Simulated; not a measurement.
**Two states of VPbO₃**

```xyz
10
Lattice="3.8117 0.0000 0.0000 0.0000 3.8117 0.0000 0.0000 0.0000 9.3693" Properties=species:S:1:pos:R:3 pbc="T T T"
V     0.0000    0.0000    0.0000
V     0.0000    0.0000    4.6847
Pb    1.9059    1.9059    2.6740
Pb    1.9059    1.9059    7.3587
O     1.9059    0.0000    4.1253
O     1.9059    0.0000    8.8100
O     0.0000    1.9059    4.1253
O     0.0000    1.9059    8.8100
O     0.0000    0.0000    1.6771
O     0.0000    0.0000    6.3618
```

Method: r2SCAN; PAW, plane waves to 500 eV, 6×6×3 Γ-centred mesh, fermi-dirac occupations (width 0.1 eV), atoms fixed.

State A: V1 up, V2 up (collinear spin). State B: V1 up, V2 down (collinear spin).

**Question.** Which state is lower, and how do they differ?

**Answer.** They are level within 1 meV an atom.

```csv
state,free energy (meV/atom),largest moment in a small sphere (μB),net moment (μB/cell),gap on mesh (eV),pressure (GPa),largest force (eV/Å)
A,0.0,0.73,2.00,0.39,-1.8,1.25
B,0.9,0.72,0.00,0.68,-1.7,1.29
```

Origin: a database entry at a rescaled volume. Caveats: no spin-orbit coupling, which can shift this gap by tenths of an eV; an odd or shifted mesh can miss the band edges, so this level's true gap may be smaller.

Time and hardware: of two timed runs behind this (inputs of 10 atoms), the shorter needed 88 s of wall time and the longer 1.9 min, on 2 threads (processor not recorded). The program was a development build.
